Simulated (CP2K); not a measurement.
# WN2 in CP2K: the effect of Hubbard term

WN2:

```
W N
1.0
     5.71563    0.00000    0.00000
     4.98500    2.79612    0.00000
     4.98500    1.30260    2.47417
W N
1 2
Direct
  0.00000 0.00000 0.00000
  0.82300 0.82300 0.82300
  0.17700 0.17700 0.17700
```

Alike in all runs:

* Program: CP2K 2026.2
* Task: single point
* Functional: PBE
* Potentials or basis: GTH_POTENTIALS W GTH-PBE-q14, N GTH-PBE-q5; DZVP-MOLOPT-SR-GTH basis
* Density cutoff: 6123 eV
* k mesh: 8 × 8 × 8
* Occupations: fermi-dirac, width 0.05 eV
* Spin: no spin polarisation
* SCF solver: diagonalisation with k points
* Quickstep method: GPW
* EPS_DEFAULT: 1.0E-9
* EPS_SCF: 1.0E-6
* MAX_SCF: 100
* SCF_GUESS: ATOMIC
* k points reduced by the point group: yes
* Mesh centred on Gamma: yes

**Question.** One run gave: largest force 0.43 eV/Å. Which Hubbard term did it use?
A. W d U = 2.0 eV
B. W d U = 6.0 eV
C. W d U = 4.0 eV
D. none

**Answer.** D.

```csv
Hubbard term,largest force (eV/Å)
none,0.43
W d U = 2.0 eV,0.50
W d U = 4.0 eV,0.63
W d U = 6.0 eV,0.76
```

Caveats: this program's U acts on Mulliken populations of all basis functions of the shell, so it isn't the U of plane-wave codes (some runs); energies scatter by some meV and the pressure isn't listed (some runs); U without spin polarisation on a metal has little footing (some runs).

Wall times with 3 atoms in the input: PBE single point, 76 s; PBE+U single point (3 runs), 1.8 to 2.1 min each. They ran on one thread of Arm Neoverse V2. Launch command: `OMP_NUM_THREADS=1 cp2k.psmp -i wn2_scf.inp -o wn2_scf.out`. This isn't a like-for-like benchmark. The hosts were shared with other jobs, which can slow a run.
